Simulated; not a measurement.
# ZrO2 (P2_1/c): single point with PBE

Aim: the single point of ZrO2 with PBE.

Program: an electronic-structure code. These are calculated values, not measurements. Logs are shortened: lines on timing, memory, paths and dates and some standing lists are left out, and cuts for length are marked.

### 1 Starting point

Symmetry: P2_1/c, No. 14, monoclinic system. The conventional cell has a = 5.149 Å, b = 5.202 Å, c = 5.323 Å, α = 90.00°, β = 99.16°, γ = 90.00°. Zr (site symmetry 1) is surrounded by 7 O at 2.05 to 2.27 Å. O (site symmetry 1) has 3 Zr at 2.05 to 2.16 Å as nearest neighbours. Around O (site symmetry 1) lie 4 Zr at 2.15 to 2.27 Å.

### 2 Single point, PBE

Contents of input.yaml:

```yaml
crystal:
  lattice:
    - [5.1487, 0.0, 0.0]
    - [0.0, 5.2023, 0.0]
    - [-0.8477618041, 0.0, 5.2551587544]
  atoms:
    - { symbol: Zr, position: [0.2762, 0.4603, 0.709] }
    - { symbol: Zr, position: [0.7238, 0.9603, 0.791] }
    - { symbol: Zr, position: [0.7238, 0.5397, 0.291] }
    - { symbol: Zr, position: [0.2762, 0.0397, 0.209] }
    - { symbol: O, position: [0.0694, 0.1685, 0.8463] }
    - { symbol: O, position: [0.9306, 0.6685, 0.6537] }
    - { symbol: O, position: [0.9306, 0.8315, 0.1537] }
    - { symbol: O, position: [0.0694, 0.3315, 0.3463] }
    - { symbol: O, position: [0.449, 0.7441, 0.9792] }
    - { symbol: O, position: [0.551, 0.2441, 0.5208] }
    - { symbol: O, position: [0.551, 0.2559, 0.0208] }
    - { symbol: O, position: [0.449, 0.7559, 0.4792] }
hamiltonian:
  xc: pbe
  pseudopotentials: { kind: paw }
kpoints:
  mp_grid: { grid: [7, 7, 7] }
scf:
  occupations: { method: fermi_dirac, width: 0.05 }
output:
  forces: true
  stress: true
  eigenvalues: true
```

Potentials or basis: built-in PAW.

Launch:

```
$ dft run input.yaml --threads 2 --pin off --max-ram 5120MiB --backend cpu --events-out ev --progress --plain --runs-dir out
```

Log:

```text
Warning: RAYON_NUM_THREADS=2 ignored (pool sized by the plan → 2); use --threads N
Engine: dft, x86_64-unknown-linux-gnu
Pseudopotentials: kind: paw
Pseudopotential: Zr, paw, valence charge 12, recommended cutoff 420 eV (normal), Zr.paw
Pseudopotential: O, paw, valence charge 6, recommended cutoff 420 eV (normal), O.paw
Functional definition: PBE
  parameter kappa = 0.804
  parameter beta = 0.06672455060314922
  exchange = pbe_x(kappa = kappa, mu = beta*pi^2/3)
  correlation = pbe_c(beta = beta)
Crystal: 12 atoms, lattice volume = 140.760 Å³
Basis set: ecut = 420 eV, 2755 PW (Γ), exchange–correlation on 72×72×72 points (8 copies of the dense FFT grid, shifted against one another)
Bands: 60, of which v1, the nominal top of the filled ones, is band 48 counted from 1 (47 counted from 0)
Symmetry: 4 space group operations
Space group: P21/c (ITA 14), of the structure as read, at distance tolerance 5.2e-5 Å
k-points: 100 of 343
Non-local potential: Zr, projectors of the file, l = 0: 3, l = 1: 2, l = 2: 2, l = 3: 2
Non-local potential: O, projectors of the file, l = 0: 2, l = 1: 2, l = 2: 1
PAW form: soft (Blöchl's): semilocal exchange-correlation on the pseudo side does not see the compensation charge
PAW one-centre angular grid: Zr, 590 points (default); XC on 64 Gauss nodes
PAW one-centre angular grid: O, 110 points (default); XC on 64 Gauss nodes
Initial density: superposition of atomic densities (neutral atoms: chi_scale 0, normalization atom), corrected by the library's trained network
Initial wavefunctions: pseudopotential atomic-orbital guess
Functional: x = pbe(κ = 0.804, μ = 0.2195149727645171), c = pbe(β = 0.06672455060314922)
SCF iter   1: F=—  HF=-21296.074260 eV  |F-HF|=—  |Δ(HF+E_count)|=         —  Δρ=3.53e-3  dr2=5.85e-3  ethr=1.77e-3  ⟨swp⟩=5.1  Hψ=23004  notcnv=0  defer=25
preconditioner: auto → Resta (q_TF=auto, 2.560 Å⁻¹)  ε∞=4.1  [insulator: Δε(μ)=3.686 eV  Ē_g=16.705 eV  σ=0.050 eV  W_gap=1.00  n_scr=34 (ndim 8)  ℏωp=29.4 eV  f_vac=0.028  D(μ)=0.00/eV (n_scr^D=0)  ε∞_Penn≈4.1]
SCF iter   2: F=—  HF=-21296.074803 eV  |F-HF|=—  |Δ(HF+E_count)|=   5.43e-4  Δρ=1.83e-3  dr2=1.18e-3  ethr=6.09e-6  ⟨swp⟩=2.0  Hψ=11689  notcnv=0  defer=50
SCF iter   3: F=—  HF=-21296.075749 eV  |F-HF|=—  |Δ(HF+E_count)|=   9.46e-4  Δρ=7.48e-4  dr2=3.18e-4  ethr=1.23e-6  ⟨swp⟩=2.0  Hψ=8040  notcnv=0
automatic band count: iteration 3 solves 57 bands in place of 60: the levels show a gap, and the empty bands left out lie too high to hold charge; the band table lists the bands solved (type scf.n_extra_bands for more)
SCF iter   4: F=—  HF=-21296.075995 eV  |F-HF|=—  |Δ(HF+E_count)|=   2.46e-4  Δρ=9.36e-5  dr2=7.02e-6  ethr=3.31e-7  ⟨swp⟩=2.0  Hψ=8613  notcnv=0
SCF iter   5: F=—  HF=-21296.075965 eV  |F-HF|=—  |Δ(HF+E_count)|=   2.99e-5  Δρ=5.23e-5  dr2=3.04e-6  ethr=7.31e-9  ⟨swp⟩=2.0  Hψ=9827  notcnv=0
SCF iter   6: F=—  HF=-21296.075965 eV  |F-HF|=—  |Δ(HF+E_count)|=   1.55e-7  Δρ=1.51e-5  dr2=3.12e-7  ethr=3.17e-9  ⟨swp⟩=2.0  Hψ=8251  notcnv=0
SCF iter   7: F=-21296.075965 eV  HF=-21296.075965 eV  |F-HF|=2.75e-8  |Δ(HF+E_count)|=   1.38e-7  Δρ=4.11e-6  dr2=2.50e-8  ethr=1.04e-10  ⟨swp⟩=8.3  Hψ=20665  notcnv=0
SCF 1 converged in 7 iterations: F = -21296.075965 eV  dr2 = 2.50e-8
SCF converged after 7 iterations
Free energy (F): -21296.075965 eV
Harris-Foulkes:  -21296.075965 eV  (|F-HF|=2.75e-8)
Internal energy: -21296.075965 eV  (E = F + TS)
E sigma→0 (E₀):  -21296.075965 eV
Fermi energy:    12.373339 eV
--- Per-component energies (eV) ---
  E_band       = -362.546642
  E_kinetic    = 2751.793631
  E_local      = -5081.024578  (includes V_loc(G=0)·N_el)
  E_nonlocal   = 685.717023
  E_hartree    = 1706.086290
  E_xc         = -1247.475475
  E_vxc        = -1530.684668  (∫ρ·V_xc dr)
  E_paw        = -13076.002507  (= ΣΔE_a)
  E_vpaw       = -600.546003  (= ΣTr[D̂ρ^β])
  E_aug_tail   = 0.019943  (compensation charges beyond the density's cutoff)
  E_ewald      = -7035.190292
  E_smearing   = -0.000000  (= −TS)
  E_closure    = -0.000000  (closes the sum)
  Σ components = -21296.075965   (vs F -21296.075965, Δ=0.00e0)
--- Forces (eV/Å), atoms counted from 1 ---
  atom   1  Zr     0.00147918    -0.11108941     0.08365766
  atom   2  Zr    -0.00147918    -0.11108941    -0.08365766
  atom   3  Zr    -0.00147918     0.11108941    -0.08365766
  atom   4  Zr     0.00147918     0.11108941     0.08365766
  atom   5  O     -0.04978580     0.01134305    -0.07631672
  atom   6  O      0.04978580     0.01134305     0.07631672
  atom   7  O      0.04978580    -0.01134305     0.07631672
  atom   8  O     -0.04978580    -0.01134305    -0.07631672
  atom   9  O     -0.03211664    -0.11193509    -0.03163626
  atom  10  O      0.03211664    -0.11193509     0.03163626
  atom  11  O      0.03211664     0.11193509     0.03163626
  atom  12  O     -0.03211664     0.11193509    -0.03163626
  max |Σ_I F_I| component: 1.39e-17 eV/Å
--- Stress (GPa, compression-positive) ---
        4.789517       0.000000      -0.341914
        0.000000       5.279204       0.000000
       -0.341914       0.000000       4.679824
  P = ⅓ Tr σ = 4.9162 GPa (49.162 kbar)
--- Band table (eV; the first three rows and the last of 100) ---
  k-point 0: bands = ["-37.0017", "-36.9397", "-36.9314", "-36.9314", "-15.6521", "-15.5924", "-15.5844", "-15.2419", "-15.1592", "-15.1026", "-15.0443", "-15.0121", "-14.9747", "-14.9405", "-14.8989", "-14.8223", "-7.0898", "-6.1141", "-5.9509", "-5.8598", "-5.2915", "-5.2137", "-5.0010", "-4.8969", "5.5040", "5.5081", "5.9611", "6.1084", "6.1112", "6.4594", "7.3044", "7.4624", "7.7361", "7.9304", "7.9831", "8.0420", "8.6404", "8.6847", "8.7334", "8.7794", "8.8887", "9.3322", "9.4251", "9.7110", "9.9315", "10.0267", "10.3111", "10.5255", "14.5626", "14.9054", "15.1821", "15.4521", "15.5349", "15.9325", "16.0276", "16.3364", "16.3863"]
  k-point 1: bands = ["-36.9986", "-36.9424", "-36.9318", "-36.9315", "-15.6331", "-15.5738", "-15.5544", "-15.2660", "-15.1883", "-15.0853", "-15.0412", "-15.0244", "-14.9765", "-14.9388", "-14.9037", "-14.8555", "-7.0079", "-6.0897", "-5.9434", "-5.8396", "-5.3217", "-5.2522", "-5.0480", "-4.9176", "5.5520", "5.6055", "6.0082", "6.1545", "6.2505", "6.5243", "7.2349", "7.4514", "7.7054", "7.7847", "7.9868", "8.1270", "8.4248", "8.5709", "8.7517", "8.8838", "8.9375", "9.2021", "9.3775", "9.7922", "9.8146", "10.0023", "10.2362", "10.4489", "14.5893", "14.9026", "15.0521", "15.4697", "15.6593", "15.9371", "16.1378", "16.2843", "16.4963"]
  k-point 2: bands = ["-36.9898", "-36.9506", "-36.9322", "-36.9317", "-15.5777", "-15.5236", "-15.4715", "-15.3131", "-15.2713", "-15.0699", "-15.0450", "-15.0320", "-14.9881", "-14.9469", "-14.9201", "-14.9160", "-6.7808", "-6.0244", "-5.9190", "-5.8781", "-5.3717", "-5.3009", "-5.1598", "-4.9907", "5.6963", "5.8812", "6.1067", "6.2944", "6.5914", "6.7535", "7.0541", "7.3078", "7.3596", "7.8618", "7.9349", "8.0849", "8.2998", "8.3726", "8.6632", "8.7330", "9.0678", "9.1015", "9.3369", "9.5445", "9.9256", "9.9433", "10.0928", "10.2362", "14.6484", "14.9225", "14.9454", "15.3169", "15.8913", "15.9444", "16.3347", "16.3703", "16.5592"]
  k-point 99: bands = ["-36.9672", "-36.9606", "-36.9397", "-36.9365", "-15.5621", "-15.5368", "-15.4532", "-15.4115", "-15.2314", "-15.1559", "-15.0461", "-15.0120", "-14.9509", "-14.9398", "-14.9100", "-14.8943", "-6.3755", "-6.2082", "-5.9189", "-5.8856", "-5.4014", "-5.3760", "-5.1233", "-5.1094", "6.1099", "6.2031", "6.4175", "6.4641", "6.5738", "6.7763", "6.9139", "7.0059", "7.5651", "7.7662", "7.8816", "8.1183", "8.2473", "8.2841", "8.7375", "8.9315", "8.9875", "9.1344", "9.2537", "9.2998", "9.6062", "9.6684", "9.8301", "9.8829", "14.7282", "14.8145", "15.1034", "15.2671", "15.8492", "15.9079", "15.9790", "16.0710", "16.2954"]
```

Wall time 13 s (2 threads of Intel Xeon 6975P-C (Granite Rapids), shared host); peak memory 0.95 GiB.

Results:

* Free energy: -21296.0760 eV
* Pressure: 4.9 GPa
* Largest force: 0.139 eV/Å
* Band gap on the k mesh: 3.68 eV, indirect (least direct gap 3.72 eV)

Forces on the atoms (eV/Å):
```
Zr   0.001 -0.111  0.084
Zr  -0.001 -0.111 -0.084
Zr  -0.001  0.111 -0.084
Zr   0.001  0.111  0.084
O   -0.050  0.011 -0.076
O    0.050  0.011  0.076
O    0.050 -0.011  0.076
O   -0.050 -0.011 -0.076
O   -0.032 -0.112 -0.032
O    0.032 -0.112  0.032
O    0.032  0.112  0.032
O   -0.032  0.112 -0.032
```

Levels at points of the mesh, in eV from the valence-band top:
```csv
k point,band 46,band 47,band 48,band 49,band 50,band 51
"(0.00, 0.00, 0.00)",-0.50,-0.21,0.00,4.04,4.38,4.66
```

Caveat: odd divisions of the mesh miss points on the zone boundary, where band edges often lie, so the gap on the mesh can be too wide; the pressure holds a Pulay correction of +0.7 GPa for the finite cutoff.

### 3 Against experiment

Step 2. The gap isn't set beside the deposited one, since this odd mesh misses points on the zone boundary.
